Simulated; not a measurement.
SCF settings and convergence: TiO₂

System: TiO₂, the coordinates of a database entry, unrelaxed (space group P2_1/c); the cell holds 12 atoms. Forces or pressure are large there, so the entry is far from the computed equilibrium and may be faulty or of a sample under other conditions, or the chosen U doesn't suit it. Source: COD entry 9015355; the sample's temperature and pressure aren't taken into account, and it need not be the stable phase.

```xyz
12
Lattice="4.5890 0.0000 0.0000 0.0000 4.8490 0.0000 -0.7082 0.0000 4.6828" Properties=species:S:1:pos:R:3 pbc="T T T"
Ti    1.2636    0.2182    1.0208
Ti    2.9713    2.6427    1.3205
Ti    2.6172    4.6308    3.6619
Ti    0.9095    2.2063    3.3622
O     0.0573    1.6826    1.3205
O     4.1776    4.1071    1.0208
O     3.8235    3.1664    3.3622
O    -0.2968    0.7419    3.6619
O     1.6224    3.5252    2.1681
O     2.6125    1.1007    0.1733
O     2.2584    1.3238    2.5146
O     1.2683    3.7483    4.5095
```

Site labels below count the atoms in this order, from 1.

Computed with DFT, PBE+U, PAW, plane waves, scalar-relativistic.

```yaml
Hubbard_term_Dudarev_form: U − J = 6.9 eV on Ti d, on Löwdin-orthonormalised all-electron atomic orbitals
Plane-wave_cutoff: 420 eV
k-point_mesh: 4×4×4 (Γ-centred)
Occupations: Fermi–Dirac smearing, 0.05 eV
Spin: collinear, starting moments Ti1 1.00, Ti2 1.00, Ti3 1.00, Ti4 1.00 μB
```

The starting density is a sum of atomic densities. β is the mixing step of the charge; the magnetisation has a step of its own, which the program sets unless it is named.

Only one magnetic start was run, with no search, so the state need not be the lowest.

Launched as:
```sh
dft run input.yaml --threads 2 --pin off --max-ram 5120MiB --backend cpu --events-out ev --progress --plain --runs-dir out
```

Machine: 2 threads of Arm Neoverse V2, with other jobs on the host.

One run per row. The search for lower states is off throughout, and rows that name a mixer don't switch to direct minimisation unless they say so. “A, then B” is a new run with the settings A changed by B. Counts include iterations that the program adds to test a close or to solve more bands, and some failed runs stop two short of their limit.

```csv
settings,iteration limit,outcome,wall time (s),result against the default run
default SCF settings,default,converged in 18 iterations,32,reference
1 band beyond the filled ones,80,input refused,0.06,inconsistent input (scf.n_extra_bands): n_bands = 49 cannot host the net starting moment ∣Σ_I m_I∣ = 4.0000 μB: [...]
"1 band beyond the filled ones, then 12 bands beyond the filled ones",80,converged in 18 iterations,25,the same free energy
"Fermi–Dirac width 0.003 eV, no switch to direct minimisation",80,converged in 18 iterations,25,"free energy unchanged, zero-width estimate unchanged"
"Broyden, β 0.1, history 16, no preconditioner",80,converged in 32 iterations,40,the same free energy
k-point mesh 2x2x2,80,converged in 18 iterations,6.6,"free energy shifted by +8.4 meV/atom, forces change by up to 0.058 eV/Å, pressure 43.0 GPa against 42.7"
"Anderson, β 0.5, history 12, no preconditioner",80,converged in 17 iterations,25,the same free energy
"Fermi–Dirac width 0.01 eV, no switch to direct minimisation",80,converged in 18 iterations,24,"free energy unchanged, zero-width estimate unchanged"
"Anderson, β 0.2, history 2, no preconditioner",80,converged in 53 iterations,69,the same free energy
"Broyden, β 0.4, magnetisation mixing 1.6",80,converged in 16 iterations,23,the same free energy
"Anderson, β 1.0, history 12, no preconditioner",80,converged in 17 iterations,28,the same free energy
cutoff 30 eV,80,input refused,0.07,"inconsistent input (basis.ecutwfc, kpoints): the smallest per-k basis holds n_pw = 33 plane waves (k-point 0, counted from 0 among those solved) but the deck needs at least 50 band(s) per channel, [...]"
```

With the default settings (MSR1 mixing, preconditioner Resta) the run converges, non-magnetic, a gap of 1.81 eV on the k-mesh. At the default threshold and band count the same state takes 16 iterations at best (“Broyden, β 0.4, magnetisation mixing 1.6”) and 53 at worst (“Anderson, β 0.2, history 2, no preconditioner”). 2 of 12 runs gave no result.
